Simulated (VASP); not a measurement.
# Na3VH6O7 (R3) in VASP: a series of runs, part 2 of 2

VASP 6.6.1. Earlier steps stand in the parts before.

## (3) Electric field gradients, r2SCAN

POSCAR

```
Na3VH6O7
1.0
    4.2812197557      2.4717633784      2.6064914673
   -4.2812197557      2.4717633784      2.6064914673
    0.0000000000     -4.9435267568      2.6064914673
Na V H O
3 1 6 7
Direct
    0.6190386688      0.1774515634      0.4238258109
    0.4238258109      0.6190386688      0.1774515634
    0.1774515634      0.4238258109      0.6190386688
    0.9976948476      0.9976948476      0.9976948476
    0.8830812443      0.7522739892      0.5130883409
    0.5130883409      0.8830812443      0.7522739892
    0.7522739892      0.5130883409      0.8830812443
    0.9185885340      0.6151289694      0.2561674456
    0.2561674456      0.9185885340      0.6151289694
    0.6151289694      0.2561674456      0.9185885340
    0.2160044824      0.2160044824      0.2160044824
    1.0040900492      0.0424664542      0.6983321198
    0.6983321198      1.0040900492      0.0424664542
    0.0424664542      0.6983321198      1.0040900492
    0.8360285438      0.5852004871      0.3964584496
    0.3964584496      0.8360285438      0.5852004871
    0.5852004871      0.3964584496      0.8360285438
```

INCAR.step1

```
ALGO = Normal
EDIFF = 1E-4
ENCUT = 520
GGA = PE
ISMEAR = -1
LASPH = True
LCHARG = False
LREAL = Auto
LWAVE = True
NBANDS = 55
NELM = 80
PREC = Accurate
SIGMA = 0.02
```

INCAR.step2

```
ALGO = Normal
EDIFF = 1E-8
ENCUT = 520
ISIF = 2
ISMEAR = -1
ISTART = 1
LASPH = True
LCHARG = False
LEFG = True
LMIXTAU = True
LREAL = Auto
LWAVE = False
METAGGA = R2SCAN
NBANDS = 55
NELM = 80
PREC = Accurate
SIGMA = 0.02
```

KPOINTS

```
k-points
0
Gamma
  5 5 5
```

Potentials or basis: VASP PAW PBE potentials, release 64 (Na_pv, V_sv, H, O).

Command:

```bash
> cat potpaw_PBE.64/Na_pv/POTCAR potpaw_PBE.64/V_sv/POTCAR potpaw_PBE.64/H/POTCAR potpaw_PBE.64/O/POTCAR > POTCAR
> cp INCAR.step1 INCAR
> mpirun -np 1 vasp_std > vasp.out
> cp INCAR.step2 INCAR
> mpirun -np 1 vasp_std > vasp.out
```

OUTCAR:

```text
EDIFF = 1E-8
   ENCUT = 520
   ISIF = 2
   ISMEAR = -1
   ISTART = 1
   LASPH = True
   LREAL = Auto
   METAGGA = R2SCAN
   NELM = 80
   PREC = Accurate

 ion  position               nearest neighbor table
   1  0.619  0.177  0.424-  13 2.33
   2  0.424  0.619  0.177-  14 2.33
   3  0.177  0.424  0.619-  12 2.33
   4  0.998  0.998  0.998-  11 1.71  12 1.74  13 1.74  14 1.74
   5  0.883  0.752  0.513-  15 1.00
   6  0.513  0.883  0.752-  16 1.00
   7  0.752  0.513  0.883-  17 1.00
   8  0.919  0.615  0.256-  15 1.00
   9  0.256  0.919  0.615-  16 1.00
  10  0.615  0.256  0.919-  17 1.00
  11  0.216  0.216  0.216-   4 1.71
  12  0.004  0.042  0.698-   4 1.74   3 2.33
  13  0.698  0.004  0.042-   4 1.74   1 2.33
[... 1581 lines left out ...]
  17     -18.700     8.877     9.823   -74.107    18.705    86.366
---------------------------------------------------------------------

 Electric field gradients after diagonalization (V/A^2)
 (convention: |V_zz| > |V_xx| > |V_yy|)
----------------------------------------------------------------------
 ion       V_xx      V_yy      V_zz     asymmetry (V_yy - V_xx)/ V_zz
----------------------------------------------------------------------
   1       5.220     3.055    -8.275       0.262
   2       5.220     3.055    -8.275       0.262
   3       5.220     3.055    -8.275       0.262
   4      13.585    13.585   -27.170       0.000
   5     -15.177   -11.902    27.079       0.121
   6     -15.177   -11.902    27.079       0.121
[... 9 lines left out ...]
  16     110.102    11.818  -121.920       0.806
  17     110.102    11.818  -121.920       0.806
----------------------------------------------------------------------

           NMR quadrupolar parameters

 Cq : quadrupolar parameter    Cq=e*Q*V_zz/h
 eta: asymmetry parameters     (V_yy - V_xx)/ V_zz
 Q  : nuclear electric quadrupole moment in mb (millibarn)
----------------------------------------------------------------------
 ion       Cq(MHz)       eta       Q (mb)
----------------------------------------------------------------------
   1      -0.020       0.262       1.000
   2      -0.020       0.262       1.000
   3      -0.020       0.262       1.000
   4      -0.066       0.000       1.000
   5       0.065       0.121       1.000
   6       0.065       0.121       1.000
[... 9 lines left out ...]
  16      -0.295       0.806       1.000
  17      -0.295       0.806       1.000
----------------------------------------------------------------------
```

OUTCAR.step1:

```text
EDIFF = 1E-4
   ENCUT = 520
   GGA = PE
   ISMEAR = -1
   LASPH = True
   LREAL = Auto
   NELM = 80
[... 1555 lines left out ...]
      0.56001      1.50575      5.59990        -0.046001     -0.034955      0.065670
     -1.58402     -0.26789      5.59990         0.053272     -0.022361      0.065670
[... 9 lines left out ...]
     -1.88190      0.15346      4.73779         0.028103      0.028655     -0.028327
      0.80805     -1.70650      4.73779        -0.038868      0.010011     -0.028327
 -----------------------------------------------------------------------------------
    total drift:                                0.000001      0.000001     -0.001867

  FREE ENERGIE OF THE ION-ELECTRON SYSTEM (eV)
  ---------------------------------------------------
  free  energy   TOTEN  =       -94.6996816332 eV

  energy  without entropy=      -94.6996816332  energy(sigma->0) =      -94.69968163
```

OSZICAR.step1:

```text
N       E                     dE             d eps       ncg     rms          rms(c)
DAV:   1     0.102881951145E+04    0.10288E+04   -0.40738E+04  2530   0.168E+03
DAV:   2     0.506494638246E+02   -0.97817E+03   -0.90365E+03  2665   0.484E+02
DAV:   3    -0.103533085096E+03   -0.15418E+03   -0.15104E+03  2804   0.196E+02
DAV:   4    -0.111592229581E+03   -0.80591E+01   -0.79790E+01  2997   0.484E+01
DAV:   5    -0.111829372768E+03   -0.23714E+00   -0.23641E+00  3060   0.864E+00    0.498E+01
DAV:   6    -0.101228639075E+03    0.10601E+02   -0.74249E+01  3602   0.592E+01    0.295E+01
DAV:   7    -0.976216004620E+02    0.36070E+01   -0.52194E+01  2765   0.591E+01    0.251E+01
DAV:   8    -0.956887129144E+02    0.19329E+01   -0.54606E+00  2990   0.121E+01    0.128E+01
DAV:   9    -0.946995303362E+02    0.98918E+00   -0.11763E+00  3276   0.996E+00    0.201E+00
DAV:  10    -0.947031094472E+02   -0.35791E-02   -0.25957E-01  2908   0.270E+00    0.167E+00
DAV:  11    -0.947129436754E+02   -0.98342E-02   -0.56354E-02  3142   0.161E+00    0.178E+00
DAV:  12    -0.947004311237E+02    0.12513E-01   -0.30750E-02  2892   0.160E+00    0.331E-01
DAV:  13    -0.946996445802E+02    0.78654E-03   -0.43104E-03  2708   0.477E-01    0.174E-01
DAV:  14    -0.946996816332E+02   -0.37053E-04   -0.79493E-04  2844   0.176E-01
   1 F= -.94699682E+02 E0= -.94699682E+02  d E =-.160135E-12
```

It took 17 min on 1 thread of Intel Xeon Platinum 8488C (Sapphire Rapids), shared host; peak memory 0.38 GiB.

What came out:

```
Free energy            : -115.9075 eV
Pressure               : -3.0 GPa
Largest force          : 0.365 eV/Å
Band gap on the k mesh : 4.36 eV, indirect (least direct gap 4.38 eV)
```

Forces in eV/Å, atoms in the order of the input:
```
Na  -0.022  0.001  0.009
Na   0.010 -0.019  0.009
Na   0.011  0.018  0.009
V    0.000  0.000 -0.018
H    0.139 -0.021 -0.252
H   -0.051  0.131 -0.252
H   -0.088 -0.110 -0.252
H   -0.033 -0.282 -0.009
H    0.260  0.112 -0.009
H   -0.227  0.169 -0.009
O    0.000  0.000 -0.099
O   -0.022 -0.136  0.061
O    0.128  0.049  0.061
O   -0.107  0.087  0.061
O   -0.078  0.272  0.230
O   -0.197 -0.204  0.230
O    0.275 -0.069  0.230
```

Electric field gradients, principal values (V/Å²):
```csv
atom,Vxx,Vyy,Vzz
1 Na,3.055,5.220,-8.275
2 Na,3.055,5.220,-8.275
3 Na,3.055,5.220,-8.275
4 V,13.585,13.585,-27.170
5 H,-11.902,-15.177,27.079
6 H,-11.902,-15.177,27.079
7 H,-11.902,-15.177,27.079
8 H,-12.715,-16.058,28.773
9 H,-12.715,-16.058,28.773
10 H,-12.715,-16.058,28.773
11 O,-7.260,-7.260,14.521
12 O,-0.410,-14.624,15.033
13 O,-0.410,-14.624,15.033
14 O,-0.410,-14.624,15.033
15 O,11.818,110.102,-121.920
16 O,11.818,110.102,-121.920
17 O,11.818,110.102,-121.920
```

Caveat: the PAW data sets were made with another functional, which shifts forces and pressure a little; an odd mesh through Γ misses points on the zone boundary, where band edges often lie. r2SCAN opens gaps a little over a GGA but as a rule still falls short of measured ones.
